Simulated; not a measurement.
**Polymorphs of Cs₂PdF₆**

Level of theory: DFT PBE, scalar-relativistic, plane waves, PAW. All cells share a 420 eV cutoff and Γ-centred k meshes spaced at most 0.3 Å⁻¹ (0.19 for metals, 2π included).

These are static lattice energies at zero pressure. The comparison covers the computed candidates alone. The k mesh leaves about 4 meV/atom of noise in metals. Magnetic atoms first started from parallel or listed moments, and other orders weren't tried. A dash marks a run without spin. The functional can misorder magnetic and non-magnetic phases.

```
#                               started from      space group  atoms  V (Å³/atom)  ΔE (meV/atom)  gap on mesh (eV)  net m per atom / largest site m (μB)
1                              database cell  Fm-3m (No. 225)      9         22.0              0              2.29                                     -
2  sites of a reported Ti6Si2B cell, changed  P-62m (No. 189)      9         18.8            580              0.00                           0.44 / 1.80
```

The lowest structure: Space group Fm-3m (No. 225), cubic, a = 9.245 Å. Cs has 12 F at 3.29 Å; Pd is coordinated by 6 F at 1.94 Å; around F lie 1 Pd at 1.94 Å. Its energy against the elements is -2.150 eV/atom. Formation energies are uncorrected and refer to the lowest elemental structures computed at the same level (F₂ as a molecule).

Space group Fm-3m (No. 225). a = 9.245 Å, b = 9.245 Å, c = 9.245 Å, α = 90.00°, β = 90.00°, γ = 90.00°
```csv
atom,site,symmetry,x,y,z
Cs,8c,-43m,0.2500,0.7500,0.7500
Pd,4a,m-3m,0.0000,0.0000,0.0000
F,24e,4m.m,0.2100,0.0000,0.0000
```

The second: Space group P-62m (No. 189), hexagonal, a = 7.116 Å, c = 3.857 Å. Cs has 3 F at 2.93 Å and 6 F at 3.18 Å; Pd has 3 F at 2.09 Å and 6 F at 2.43 Å; F on Wyckoff site f (3 atoms of the primitive cell) has 1 Pd at 2.09 Å; F on Wyckoff site g (3 atoms of the primitive cell) has 2 Pd at 2.43 Å, 6 F at 2.55–2.68 Å and 2 Cs at 2.93 Å.

Q: At what pressure would number 2, the only denser structure, take over if both were incompressible?

A: ΔE/ΔV is 580 meV/atom over 21.95 − 18.79 Å³/atom, about 29 GPa. This crude estimate ignores compression.

Time and hardware: 8 of the runs behind this took 3.8 s to 11 min of wall time each (median 15 s), on 1 to 2 threads of various Arm Neoverse and Intel Xeon processors (where recorded). For example: PBE relaxation (2 atoms), 25 s on one thread; PBE cell relaxation (4 runs), 4.3 s to 11 min each on 1 to 2 threads. Launch command of the longest: `dft run input.yaml --threads 1 --pin off --max-ram 2560MiB --backend cpu --events-out ev --progress --plain --runs-dir out`. This isn't a like-for-like benchmark. Some hosts were shared, so the times are rough. The program was a development build.
